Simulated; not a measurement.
Run this with the Python package of the program (0.2.0) and show what comes out.

`survey_zro2.py`
```python
from collections import Counter

import dft as az
import numpy as np
from pymatgen.core import Structure

params = {
    "mesh": (3, 4, 4),
    "dispersion": "d3bjatm",
}


def main() -> None:
    crystal = (
        az.Lattice.orthorhombic(5.26, 5.068, 5.077)
        .space_group(29, hermann_mauguin="Pca21")
        .atom("Zr", (0.97, 0.733, 0.75))
        .atom("O", (0.639, 0.932, 0.894))
        .atom("O", (0.771, 0.463, 0.0))
    )

    calc = (
        crystal.calculation()
        .kpoints(*params["mesh"], center="gamma")
        .occupations(az.OccupationsMethod.FIXED)
        .functional(az.Functional.PBESOL, dispersion=params["dispersion"])
        .xc_energy_on_converged_density(["blyp", "pbe", "pbesol"])
        .band_densities([("v1", "v1"), ("c1", "c1")])
    )
    history = []
    outcome = calc.session().plan().execute(on_event=lambda event: history.append(event["data"]["dr2_ev"]) if event["event"] == "scf_iter" else None)
    report = outcome.report
    print("density residual by iteration (eV):", " ".join(f"{value:.1e}" for value in history[:40]))

    energy = report["free_energy_ev"]
    print("ZrO2: {:.6f} eV = {:.6f} Ry = {:.6f} Ha".format(energy, energy / 13.605693, energy / 27.211386))
    print("Fermi level {:.4f} eV, {} k-points, {} symmetry operations".format(report["fermi_energy_ev"], report["n_kpoints"], report["n_symmetry_ops"]))

    final = Structure(outcome.lattice.cell_ang, [s.symbol for s in outcome.lattice.sites], [s.position_frac for s in outcome.lattice.sites])
    for index, site in enumerate(final):
        near = final.get_neighbors(site, 4.5)
        edge = 1.15 * min(n.nn_distance for n in near)
        shell = Counter((round(n.nn_distance, 2), n.specie.symbol) for n in near if n.nn_distance < edge)
        print(f"{index:2d} {site.specie.symbol:2s}", ", ".join(f"{count} {symbol} at {d:.2f}" for (d, symbol), count in sorted(shell.items())))

    print(final.to(fmt="poscar"))

    print("other functionals on this density (not self-consistent, eV)")
    for entry in report.get("xc_energy_on_converged_density", []):
        print(entry["functional"], {k: round(v, 3) for k, v in entry.items() if isinstance(v, float)})

    for name, window in zip(("top filled band", "lowest empty band"), outcome.band_densities().windows):
        field = window.outcome.density.channels[0].density_e_per_ang3
        ratio = field.mean() ** 2 / np.mean(field ** 2)
        print(f"{name}: band {window.window.first}, participation ratio {ratio:.3f} of the cell")


if __name__ == "__main__":
    main()
```

Running `python survey_zro2.py` prints:
```text
DeckWarning: basis.ecutwfc = 420 eV, auto-derived from the records' recommended cutoffs: set by Zr (normal level)
density residual by iteration (eV): 3.7e-01 1.9e-02 2.9e-03 1.2e-04 8.3e-05 1.4e-06 9.0e-08
ZrO2: -21025.518136 eV = -1545.347094 Ry = -772.673547 Ha
Fermi level 11.1502 eV, 18 k-points, 4 symmetry operations
 0 Zr 1 O at 2.05, 1 O at 2.11, 2 O at 2.14, 1 O at 2.15, 2 O at 2.26
 1 Zr 1 O at 2.05, 1 O at 2.11, 2 O at 2.14, 1 O at 2.15, 2 O at 2.26
 2 Zr 1 O at 2.05, 1 O at 2.11, 2 O at 2.14, 1 O at 2.15, 2 O at 2.26
 3 Zr 1 O at 2.05, 1 O at 2.11, 2 O at 2.14, 1 O at 2.15, 2 O at 2.26
 4 O  1 Zr at 2.05, 1 Zr at 2.14, 1 Zr at 2.15
 5 O  1 Zr at 2.05, 1 Zr at 2.14, 1 Zr at 2.15
 6 O  1 Zr at 2.05, 1 Zr at 2.14, 1 Zr at 2.15
 7 O  1 Zr at 2.05, 1 Zr at 2.14, 1 Zr at 2.15
 8 O  1 Zr at 2.11, 1 Zr at 2.14, 2 Zr at 2.26
 9 O  1 Zr at 2.11, 1 Zr at 2.14, 2 Zr at 2.26
10 O  1 Zr at 2.11, 1 Zr at 2.14, 2 Zr at 2.26
11 O  1 Zr at 2.11, 1 Zr at 2.14, 2 Zr at 2.26
Zr4 O8
1.0
   5.2599999999999998    0.0000000000000000    0.0000000000000000
   0.0000000000000003    5.0679999999999996    0.0000000000000000
   0.0000000000000003    0.0000000000000003    5.0769999999999991
Zr O
4 8
direct
   0.9700000000000000    0.7330000000000000    0.7500000000000000 Zr
   0.0300000000000000    0.2670000000000000    0.2500000000000000 Zr
   0.4700000000000000    0.2670000000000000    0.7500000000000000 Zr
   0.5300000000000000    0.7330000000000000    0.2500000000000000 Zr
   0.6390000000000000    0.9320000000000001    0.8940000000000000 O
   0.1390000000000000    0.0679999999999999    0.8940000000000000 O
   0.3610000000000000    0.0679999999999999    0.3940000000000001 O
   0.8610000000000000    0.9320000000000001    0.3940000000000001 O
   0.7710000000000000    0.4630000000000000    0.0000000000000000 O
   0.2290000000000000    0.5369999999999999    0.5000000000000000 O
   0.2709999999999999    0.5369999999999999    0.0000000000000000 O
   0.7290000000000000    0.4630000000000000    0.5000000000000000 O

other functionals on this density (not self-consistent, eV)
blyp {'e_xc_with_core_ev': -14378.039}
pbe {'e_xc_with_core_ev': -14310.825}
pbesol {'e_xc_with_core_ev': -14037.992}
top filled band: band 48, participation ratio 0.091 of the cell
lowest empty band: band 49, participation ratio 0.360 of the cell
```
(Warnings from the package without file and line.)

Caveats:
- The settings weren't tested for convergence.
- No spin polarisation was allowed.
- The Fermi level of a run with fixed occupations marks the highest occupied state on its mesh, not mid-gap.
- The zero of the levels is a convention of the potentials, so an absolute Fermi energy is no work function.
- The structure is a deposited one; some such entries were measured under pressure or heat, so a shift against it needn't be the functional's error alone.
- Gaps and levels are Kohn-Sham values on a finite set of k-points, without spin-orbit coupling.
- Finished in 17 s on 1 thread of Arm Neoverse V2 (shared host), peak memory 0.46 GiB.
